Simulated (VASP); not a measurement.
# CdO (Monteponite) (Fm-3m) in VASP: notebook

One crystal, CdO (Monteponite), is run at these levels: LDA, PBE, RPBE, revPBE, BLYP; tasks: single point, relaxation of cell and atoms.

Everything below comes from runs of VASP 6.6.1. Logs are shortened: lines on timing, memory, paths and dates and some standing lists are left out, and cuts for length are marked.

### 1 Starting point

The structure is cubic, space group Fm-3m (No. 225). The conventional cell has a = 4.699 Å, b = 4.699 Å, c = 4.699 Å, α = 90.00°, β = 90.00°, γ = 90.00°. Around Cd (site symmetry m-3m) lie 6 O at 2.35 Å. O (site symmetry m-3m) has 6 Cd at 2.35 Å as nearest neighbours.

### 2 Single point, LDA (grid = ENCUT=600 dk=0.45 cell=2x2x1 ISMEAR=0 SIGMA=0.05 LREAL=Auto EDIFF=1e-06)

Input file INCAR:

```
SYSTEM = CdO
PREC = Accurate
ENCUT = 600
EDIFF = 1E-6
ISMEAR = 0
SIGMA = 0.05
LREAL = Auto
LASPH = .TRUE.
NELM = 120
ALGO = Fast
ISIF = 2
LWAVE = .FALSE.
LCHARG = .FALSE.
NBANDS = 44
```

Input file KPOINTS:

```
regular mesh
0
G
  6 6 6
  0 0 0
```

Input file POSCAR:

```
CdO
1.0
    0.0000000000      4.6990000000      4.6990000000
    4.6990000000      0.0000000000      4.6990000000
    2.3495000000      2.3495000000      0.0000000000
Cd O
4 4
Direct
    0.0000000000      0.0000000000      0.0000000000
    0.0000000000      0.5000000000      0.0000000000
    0.5000000000      0.0000000000      0.0000000000
    0.5000000000      0.5000000000      0.0000000000
    0.2500000000      0.2500000000      0.5000000000
    0.2500000000      0.7500000000      0.5000000000
    0.7500000000      0.2500000000      0.5000000000
    0.7500000000      0.7500000000      0.5000000000
```

Potentials or basis: VASP PAW LDA potentials, release 64 (Cd, O).

Command:

```bash
> cat potpaw_LDA.64/Cd/POTCAR potpaw_LDA.64/O/POTCAR > POTCAR
> mpirun -np 1 vasp_std > vasp.out
```

OUTCAR:

```text
SYSTEM = CdO
   PREC = Accurate
   ENCUT = 600
   EDIFF = 1E-6
   ISMEAR = 0
   LREAL = Auto
   LASPH = .TRUE.
   NELM = 120
   ISIF = 2

 Found     52 irreducible k-points:

 Following reciprocal coordinates:
            Coordinates               Weight
  0.000000  0.000000  0.000000      1.000000
  0.166667  0.000000  0.000000      4.000000
  0.333333  0.000000  0.000000      4.000000
  0.500000  0.000000  0.000000      2.000000
  0.166667  0.166667  0.000000      2.000000
  0.333333  0.166667  0.000000      4.000000
   k-points           NKPTS =     52   k-points in BZ     NKDIM =     52   number of bands    NBANDS=     44
   number of dos      NEDOS =    301   number of ions     NIONS =      8
   total plane-waves  NPLWV =  81648
   dimension x,y,z NGX =    54 NGY =   54 NGZ =   28
   dimension x,y,z NGXF=   108 NGYF=  108 NGZF=   56
   ions per type =               4   4
   NGX,Y,Z   is equivalent  to a cutoff of  13.51, 13.51, 14.01 a.u.
   NGXF,Y,Z  is equivalent  to a cutoff of  27.02, 27.02, 28.02 a.u.
 SYSTEM =  CdO
   PREC   = accura    normal or accurate (medium, high low for compatibility)
   ISTART =      0    job   : 0-new  1-cont  2-samecut
   ICHARG =      2    charge: 1-file 2-atom 10-const
   ISPIN  =      1    spin polarized calculation?
   LNONCOLLINEAR =      F non collinear calculations
   LSORBIT =      F    spin-orbit coupling
   LASPH  =      T    aspherical Exc in radial PAW
   ENCUT  =  600.0 eV  44.10 Ry    6.64 a.u.  13.27 13.27  6.64*2*pi/ulx,y,z
   NELM   =    120;   NELMIN=  2; NELMDL= -5     # of ELM steps
   EDIFF  = 0.1E-05   stopping-criterion for ELM
   LREAL  =      T    real-space projection
   EDIFFG = 0.1E-04   stopping-criterion for IOM
   NSW    =      0    number of steps for IOM
   IBRION =     -1    ionic relax: 0-MD 1-quasi-New 2-CG
   NFREE  =      0    steps in history (QN), initial steepest desc. (CG)
   ISIF   =      2    stress and relaxation
   ISYM   =      2    0-nonsym 1-usesym 2-fastsym
   POTIM  = 0.5000    time-step for ionic-motion
   TEBEG  =    0.0;   TEEND  =   0.0 temperature during run
   PSTRESS=    0.0 pullay stress
   NELECT =      72.0000    total number of electrons
   NUPDOWN=      -1.0000    fix difference up-down
   EMIN   =  10.00;   EMAX   =-10.00  energy-range for DOS
   EFERMI =   0.00;   METHOD = LEGACY
   ISMEAR =     0;   SIGMA  =   0.05  broadening in eV -4-tet -1-fermi 0-gaus
   EFERMI_NEDOS =   21; number of points for ismear=-14 and -15
   IALGO  =     68    algorithm
   IMIX   =      4    mixing-type and parameters
     AMIX     =   0.40;   BMIX     =  1.00
     AMIX_MAG =   1.60;   BMIX_MAG =  1.00
  volume/ion in A,a.u.               =      12.97        87.52
  Fermi-wavevector in a.u.,A,eV,Ry     =   1.449373  2.738918 28.581522  2.100683
  Thomas-Fermi vector in A             =   2.567107
   LORBIT       =      0    0 simple, 1 ext, 2 COOP (PROOUT), +10 PAW based schemes
   GGA     = CA    functional components
   LHFCALC =     F    Hartree Fock is set to
   AEXX    =    0.0000 exact exchange contribution
   IVDW    =     0    specifies the selected vdW correction
   LEPSILON=     F    determine dielectric tensor
   LRPA    =     F    only Hartree local field effects (RPA)
 non-spin polarized calculation
 RMM-DIIS sequential band-by-band and
 Gauss-broadening in eV      SIGMA  =   0.05
  energy-cutoff  :      600.00
  volume of cell :      103.76
 maximum number of plane-waves:      3501
 NGX is ok and might be reduce to    54
   NGX = 27   NGY = 27   NGZ = 13

 number of electron      72.0000009 magnetization

 Free energy of the ion-electron system (eV)
  ---------------------------------------------------
  ext. energy  EPLUGINS =         0.00000000
  ---------------------------------------------------
  free energy    TOTEN  =       -37.33110832 eV

  energy without entropy =      -37.33050042  energy(sigma->0) =      -37.33080437

 E-fermi :   1.8296     XC(G=0): -12.1969

 val. band max:        1.7856744907   @ k =   0.0000   0.0000   0.0000
 cond. band min:       2.0891994669   @ k =   0.1667   0.0000   0.0000
 fundamental gap:      0.3035249763
 Fermi energy:         1.8295758966

 k-point     1 :       0.0000    0.0000    0.0000
  band No.  band energies     occupation
      1     -15.3390      2.00000
      2     -14.6503      2.00000
      3     -14.4833      2.00000
      4     -14.4833      2.00000
      5      -5.9157      2.00000
      6      -5.9157      2.00000
[... 36 lines left out ...]
     43      10.1754      0.00000
     44      12.8863      0.00000

 k-point     2 :       0.1667    0.0000    0.0000
  band No.  band energies     occupation
      1     -15.2876      2.00000
      2     -14.6399      2.00000
      3     -14.5479      2.00000
      4     -14.4954      2.00000
      5      -5.8304      2.00000
      6      -5.8103      2.00000
[... 36 lines left out ...]
     43      10.1707      0.00000
     44      12.4015      0.00000

 k-point     3 :       0.3333    0.0000    0.0000
  band No.  band energies     occupation
      1     -15.1435      2.00000
      2     -14.7180      2.00000
      3     -14.6110      2.00000
      4     -14.5278      2.00000
      5      -5.6063      2.00000
      6      -5.5442      2.00000
[... 36 lines left out ...]
     43      10.3079      0.00000
     44      11.6035      0.00000

 k-point     4 :       0.5000    0.0000    0.0000
  band No.  band energies     occupation
      1     -14.9372      2.00000
      2     -14.9372      2.00000
      3     -14.5703      2.00000
      4     -14.5703      2.00000
      5      -5.3732      2.00000
      6      -5.3732      2.00000
[... 36 lines left out ...]
     43      11.4781      0.00000
     44      11.4792      0.00000

 k-point     5 :       0.1667    0.1667    0.0000
  band No.  band energies     occupation
      1     -15.2719      2.00000
      2     -14.6697      2.00000
      3     -14.5147      2.00000
      4     -14.5147      2.00000
      5      -5.8089      2.00000
      6      -5.8089      2.00000
[... 36 lines left out ...]
     43      10.1855      0.00000
     44      13.0026      0.00000

 k-point     6 :       0.3333    0.1667    0.0000
  band No.  band energies     occupation
      1     -15.1628      2.00000
      2     -14.6804      2.00000
      3     -14.6445      2.00000
      4     -14.5043      2.00000
      5      -5.6742      2.00000
      6      -5.6261      2.00000
[... 36 lines left out ...]
     43      10.2487      0.00000
     44      11.9041      0.00000

 [... further k-points ...]

------------------------ aborting loop because EDIFF is reached ----------------------------------------

  FORCE on cell =-STRESS in cart. coord.  units (eV):
  Direction    XX          YY          ZZ          XY          YZ          ZX
  --------------------------------------------------------------------------------------
  -------------------------------------------------------------------------------------
  Total       -2.9057471     -2.9057471     -2.9353444     -0.0066259      0.0000000      0.0000000
  in kB      -44.8695863    -44.8695863    -45.3266169     -0.1023148      0.0000000      0.0000000
  external PRESSURE =     -45.0219298 kB  Pullay stress =       0.0000000 kB

 VOLUME and BASIS-vectors are now :
 -----------------------------------------------------------------------------
  energy-cutoff  :      600.00
  volume of cell :      103.76
      direct lattice vectors                 reciprocal lattice vectors
     0.000000000  4.699000000  4.699000000    -0.106405618  0.106405618  0.106405618
     4.699000000  0.000000000  4.699000000     0.106405618 -0.106405618  0.106405618
     2.349500000  2.349500000  0.000000000     0.212811236  0.212811236 -0.212811236

 POSITION                                       TOTAL-FORCE (eV/Angst)
 -----------------------------------------------------------------------------------
      0.00000      0.00000      0.00000         0.000000     -0.000000     -0.000000
      2.34950      0.00000      2.34950         0.000000      0.000000     -0.000000
      0.00000      2.34950      2.34950         0.000000     -0.000000     -0.000000
      2.34950      2.34950      4.69900        -0.000000      0.000000     -0.000000
      2.34950      2.34950      2.34950        -0.000000      0.000000     -0.000000
      4.69900      2.34950      4.69900        -0.000000     -0.000000      0.000000
      2.34950      4.69900      4.69900        -0.000000      0.000000     -0.000000
      4.69900      4.69900      7.04850         0.000000     -0.000000      0.000000
 -----------------------------------------------------------------------------------
    total drift:                               -0.000000     -0.000000      0.000000

  FREE ENERGIE OF THE ION-ELECTRON SYSTEM (eV)
  ---------------------------------------------------
  free  energy   TOTEN  =       -37.3311083231 eV

  energy  without entropy=      -37.3305004229  energy(sigma->0) =      -37.33080437
```

Wall time 8.7 min (1 thread of AMD EPYC 7R43 (Zen 3), shared host); peak memory 0.28 GiB.

These settings aren't checked as converged: the numbers below hold their error.

What came out:

```
Free energy            : -37.3311 eV
Pressure               : -4.5 GPa
Band gap on the k mesh : none (metal or under the smearing width)
```

Caveat: the k mesh is coarse (spacing up to 0.39 Å⁻¹), so the values aren't converged.

### 3 Single point, PBE

Input file INCAR:

```
PREC     = Accurate       # precision mode
ENCUT    = 520            # plane-wave cutoff, eV
EDIFF    = 1E-7           # SCF threshold, eV
ISMEAR   = 0              # smearing method
SIGMA    = 0.011          # smearing width, eV
LREAL    = F              # projectors in reciprocal space
LASPH    = T              # aspherical terms in the spheres
NELM     = 60             # most SCF steps
ALGO     = Fast           # electronic algorithm
ISIF     = 2              # what is computed and relaxed
LWAVE    = F              # write WAVECAR
LCHARG   = F              # write CHGCAR
GGA      = PE             # functional
NBANDS   = 16             # bands
```

Input file KPOINTS:

```
Automatic mesh
0
Gamma
  10 10 10
```

Input file POSCAR:

```
CdO
1.0
    0.0000000000      2.3495000000      2.3495000000
    2.3495000000      0.0000000000      2.3495000000
    2.3495000000      2.3495000000      0.0000000000
Cd O
1 1
Direct
    0.0000000000      0.0000000000      0.0000000000
    0.5000000000      0.5000000000      0.5000000000
```

Potentials or basis: VASP PAW PBE potentials, release 64 (Cd, O).

Command:

```bash
> cat potpaw_PBE.64/Cd/POTCAR potpaw_PBE.64/O/POTCAR > POTCAR
> mpirun -np 1 vasp_std > vasp.out
```

Wall time 46 s (1 thread of Intel Xeon Platinum 8175M at 2.50GHz (Skylake/Cascade Lake), shared host); peak memory 0.16 GiB.

It converged, with:

* Free energy: -7.6964 eV
* Pressure: 7.6 GPa
* Band gap on the k mesh: none (metal or under the smearing width)

Levels at points of the mesh, in eV from the Fermi level:
| k point | band 6 | band 7 | band 8 | band 9 | band 10 | band 11 | band 12 | band 13 |
| --- | --- | --- | --- | --- | --- | --- | --- | --- |
| (0.00, 0.00, 0.00) | -6.41 | -1.34 | -1.34 | -1.34 | -0.44 | 14.98 | 17.03 | 17.03 |
| (0.50, 0.00, 0.00) | -6.16 | -3.82 | -0.01 | -0.01 | 4.44 | 7.31 | 11.95 | 11.95 |
| (0.50, 0.50, 0.00) | -5.71 | -4.34 | -2.31 | -2.31 | 3.88 | 8.55 | 11.21 | 13.35 |

Caveat: this crystal is a semiconductor, whose small gap the functional closes, so the metal is an error of the method.

[end of part 1 of 3]
